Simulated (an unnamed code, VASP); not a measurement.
Given: the input of a run of the unnamed code on HfN.

The input input.yaml:

```yaml
crystal:
  lattice:
    - [0.0, 2.256, 2.256]
    - [2.256, 0.0, 2.256]
    - [2.256, 2.256, 0.0]
  atoms:
    - { symbol: Hf, position: [0.0, 0.0, 0.0] }
    - { symbol: "N", position: [0.5, 0.5, 0.5] }
hamiltonian:
  xc: pbe
  pseudopotentials: { kind: paw }
kpoints:
  mp_grid: { grid: [10, 10, 10] }
scf:
  occupations: { method: gaussian, width: 0.02 }
output:
  forces: true
  stress: true
  eigenvalues: true
```

Potentials or basis: unnamed-code PAW.

Command:

```sh
$ dft run input.yaml --threads 2 --pin off --max-ram 5632MiB --backend cpu --events-out ev --progress --plain --runs-dir out
```

Problem. Set up the same calculation for VASP 6.6.1. Potentials there: VASP PAW PBE potentials, release 64 (Hf, N).

Solution. As run (the cutoff follows the program's own potentials):

run.py

```python
from ase.calculators.vasp import Vasp
from ase.dft.bandgap import bandgap
from ase.io import read

atoms = read('HfN.xyz')
calc = Vasp(
    directory='calc',
    xc='pbe',
    pp='PBE',
    setups='minimal',
    prec='Accurate',
    encut=500,
    ediff=1e-07,
    ismear=0,
    sigma=0.02,
    lreal=False,
    lasph=True,
    nelm=60,
    algo='Normal',
    isif=2,
    lwave=False,
    lcharg=False,
    kpts=[10, 10, 10],
    gamma=True,
)
atoms.calc = calc

print('energy (eV):', atoms.get_potential_energy())
print('free energy (eV):', atoms.get_potential_energy(force_consistent=True))
print('forces (eV/A):')
print(atoms.get_forces())
print('stress (eV/A^3, Voigt):', atoms.get_stress())
print('Fermi level (eV):', calc.get_fermi_level())
gap, top, bottom = bandgap(calc)
print('band gap (eV):', gap, 'from (spin, k, band)', top, 'to', bottom)
```

Contents of HfN.xyz:

```xyz
2
Lattice="0.0000000000 2.2560000000 2.2560000000 2.2560000000 0.0000000000 2.2560000000 2.2560000000 2.2560000000 0.0000000000" Properties=species:S:1:pos:R:3 pbc="T T T"
Hf     0.0000000000      0.0000000000      0.0000000000
N      2.2560000000      2.2560000000      2.2560000000
```

Potentials or basis: VASP PAW PBE potentials, release 64 (Hf, N).

Run with:

```sh
$ python run.py
```

Both were run:

|  | VASP | unnamed code | unnamed code less VASP |
| --- | --- | --- | --- |
| gap on the k mesh at the Fermi level (eV) | none | none | - |
| pressure (GPa) | 4.1 | 6.6 | +2.52 |

A gap of «none» marks a metal or a gap that the smearing closes. The two sets of potentials don't hold the same shells in valence.

Caveats: the pressure holds a Pulay correction of +0.5 GPa for the finite cutoff (unnamed code). Spin-orbit coupling is left out, which matters for the levels of Hf.

Cost of the runs:

|  | unnamed code | VASP |
| --- | --- | --- |
| wall time | 0.81 s | not given |
| run on | 2 threads | 1 core |
| processor | Arm Neoverse V1 | Intel Xeon Platinum 8375C (Ice Lake) |
| launch command | `dft run input.yaml --threads 2 --pin off --max-ram 5632MiB --backend cpu --events-out ev --progress --plain --runs-dir out` | `python run.py` |

Each run was timed once on a host shared with other jobs, which can slow it. A time includes anything else that the run computed. The unnamed code was a development build.
